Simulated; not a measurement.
## 4 guesses for SnGeN2 and where they end

The calculation used DFT PBE, scalar-relativistic, plane waves, PAW. Settings: cutoff 420 eV, Γ-centred meshes spaced at most about 0.3 Å⁻¹, and about 0.25 Å⁻¹ or finer for metals (2π included), Gaussian smearing. No spin polarisation in the final relaxations.

Each guess was relaxed in cell and atoms at zero pressure, within the symmetry of its start. All energies are static (0 K, no zero-point motion). Coordination counts N atoms around Ge and Sn (those within 1.25 times the shortest such distance or 1.15 times the sum of covalent radii; the shortest distance is added where it is long for a bond).

```
guess                 made from  start group  V start (Å³/atom)  end group  V end (Å³/atom)  coordination at the end  gap on mesh (eV)  E over the lowest end (meV/atom)
    1               random cell         Cmmm               18.7       Cmmm             22.6    Sn 4 from 2.6 Å, Ge 2                 0                               880
    2               random cell         P4mm               18.7          ?                ?                        ?                 ?                                 ?
    3               random cell       P6/mmm               17.2     P6/mmm             47.0               Sn 2, Ge 2              0.76                              1176
    4  a Materials Project cell         Ima2               14.3       Ima2             14.4               Sn 3, Ge 4              0.84                                 0
```

Guess 2 as it starts:

```
Sn Ge N
1.0
     3.51453    0.00000    0.00000
     0.00000    3.51453    0.00000
     0.00000    0.00000    6.04441
Sn Ge N
1 1 2
Direct
  0.50000 0.50000 0.55670
  0.00000 0.00000 0.22995
  0.50000 0.50000 0.82516
  0.50000 0.50000 0.05009
```

**Question.** Fill in the missing row: what does this guess relax into, and where does it rank?

**Answer.** It ends in space group P4mm (No. 99), with a = 3.153 Å, c = 12.168 Å, 30.2 Å³/atom and no gap. It lies 66 meV/atom over the lowest end, above guess 4 and below guess 1. The shortest distance is 1.10 Å (N–N) in this end and 1.85 Å (Ge–N) in the lowest (guess 4). This end holds N–N pairs as short as in free N₂ molecules (shortest 1.10 Å); in the lowest (guess 4) the shortest N–N distance is 2.85 Å.

```cif
data_structure
_symmetry_space_group_name_H-M 'P4mm'
_symmetry_Int_Tables_number 99
_cell_length_a 3.1531
_cell_length_b 3.1531
_cell_length_c 12.1681
_cell_angle_alpha 90.000
_cell_angle_beta 90.000
_cell_angle_gamma 90.000
_cell_volume 120.98
loop_
_atom_site_label
_atom_site_type_symbol
_atom_site_symmetry_multiplicity
_atom_site_Wyckoff_symbol
_atom_site_fract_x
_atom_site_fract_y
_atom_site_fract_z
_atom_site_occupancy
Sn1 Sn 1 b 0.50000 0.50000 0.49324 1
Ge1 Ge 1 a 0.00000 0.00000 0.31763 1
N1 N 1 b 0.50000 0.50000 0.88025 1
N2 N 1 b 0.50000 0.50000 0.97079 1
```

Energies over the elements count from the elements' standard structures at the same level (N₂ as a molecule), with no fitted energy shifts. The references include grey tin.

**Question.** Is the lowest end bound against the elements?

**Answer.** No: its formation energy is +0.146 eV/atom. A positive value: parting into the elements would lower its energy.

Weakly bound directions are ill-defined at this level, which has no dispersion term (P4mm, Cmmm, P6/mmm), and this can change margins and order among such cells. Kohn–Sham gaps at this level usually fall short of measured ones. Cells relaxed within their symmetry can be saddle points. Some candidate types were left out of the draw beforehand, so a known form may be missing.

Timing: 4 of the runs behind this (PBE cell relaxation; inputs of 4 to 8 atoms) took 42 s to 4.2 min of wall time each, on one thread of Intel Xeon at 2.7 GHz. Launch command: `dft run input.yaml --threads 1 --pin off --max-ram 2560MiB --backend cpu --events-out ev --progress --plain --runs-dir out`. The hosts were shared, so the times are rough. The program was a development build.
